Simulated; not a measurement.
Free-standing chains of the atoms of NbC, named by their start (strip: triangular double chain, ladder: square double chain); atoms and period are relaxed, and energies count from relaxed bulk NbC (Fm-3m, 11.28 Å³/atom, gap on the mesh 0.00 eV).

All numbers below come from DFT PBE, scalar-relativistic, plane waves, PAW.

Settings: cutoff 420 eV, Γ-centred mesh 1×1×18 on the computed 2-atom cell, Gaussian smearing of 0.05 eV; collinear spin from starting moments 1.5 0.5 μB.

Start (zigzag chain):

```
CELL_PARAMETERS angstrom
9.90000 0.00000 0.00000
0.00000 9.30000 0.00000
0.00000 0.00000 3.63292
ATOMIC_POSITIONS crystal
Nb 0.45413 0.50000 0.00000
C 0.54587 0.50000 0.50000
```

Q: Relax it.

A: The free energy falls by 230 meV/atom.

* excess energy (eV per host atom): 3.264
* period (Å): 3.185
* gap on the mesh (eV): 0
* size of the moment (μB per cell): 1.33

Relaxed structure:
```xyz
2
Lattice="9.9000 0.0000 0.0000 0.0000 9.3000 0.0000 0.0000 0.0000 3.1850" Properties=species:S:1:pos:R:3 pbc="T T T"
Nb    4.4183    4.6500    0.0000
C     5.4817    4.6500    1.5925
```

Each run keeps its start's symmetry and one magnetic start, so lower states can exist.

It took 78 s on 2 threads of Arm Neoverse V1, on a shared host, peak memory 0.54 GiB.